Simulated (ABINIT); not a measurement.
Runs of ABINIT 10.8.3 (patched build) on HfB2. Symmetry: P6/mmm, No. 191, hexagonal system. The conventional cell has a = 3.140 Å, b = 3.140 Å, c = 3.480 Å, α = 90.00°, β = 90.00°, γ = 120.00°. Hf (site symmetry 6/mmm) is surrounded by 12 B at 2.51 Å. Around B (site symmetry -6m2) lie 3 B at 1.81 Å. 

| task | level | potentials or basis | cell | k mesh | cutoff (eV) | cell freedom (optcell) | optimiser (ionmov) | cutoff smearing ecutsm (Ha) | force stop (Ha/bohr) | fine-grid cutoff | gap on the mesh (eV) | pressure (GPa) | relaxed volume (Å³/atom) |
| --- | --- | --- | --- | --- | --- | --- | --- | --- | --- | --- | --- | --- | --- |
| relaxation of cell and atoms | LDA | JTH PAW LDA v2.0 | relaxed | 8 × 8 × 6 | 463 | 2 | 2 | 0.5 | 2e-05 | 925.187 eV | none | 0.0 | (a) |
| positron lifetime | LDA | JTH PAW LDA v2.0 | cell relaxed at zero pressure by an earlier run | 7 × 7 × 6 | 463 | - | - | 0.5 | - | 925.187 eV | none | 0.0 | - |
| relaxation of cell and atoms | PBE | PseudoDojo NC SR PBE v0.4.1 standard | relaxed | 8 × 8 × 6 | 1034 | 2 | 2 | 0.5 | 2e-05 | - | none | 0.0 | 9.97 |
| single point | PBE | PseudoDojo NC SR PBE v0.4.1 standard | as given | 8 × 8 × 6 | 762 | - | - | - | - | - | none | 0.8 | - |
| single point | PBE | PseudoDojo NC SR PBE v0.4.1 standard | cell relaxed | 8 × 8 × 6 | 1034 | - | - | - | - | - | none | 0.0 | - |

Alike in all rows: no spin polarisation; smearing fermi-dirac 0.05 eV.

Q: Estimate the missing entries.

A: (a) 9.52.

Caveats: the atomic spheres overlap (some runs); the PAW basis is incomplete for the positron (some runs).

A k mesh can miss the band edges, and the runs leave out spin-orbit coupling on Hf.

A gap of «none» marks a metal or a gap under the smearing width.

Timing: 5 timed runs behind this (inputs of 3 atoms) took 5.5 s to 2.7 min of wall time each (median 30 s), on 1 to 4 threads or MPI ranks of Arm Neoverse V2 or Intel Xeon 6975P-C (Granite Rapids). For example: PBE single point (2 runs), 5.5 to 30 s each on 1 to 4 threads or MPI ranks; LDA cell relaxation, 39 s on one thread; PBE cell relaxation, 2.7 min on one thread. Launch command of the longest: `abinit run.abi > log 2>&1`. This isn't a like-for-like benchmark. The hosts were shared with other jobs, which can slow a run.
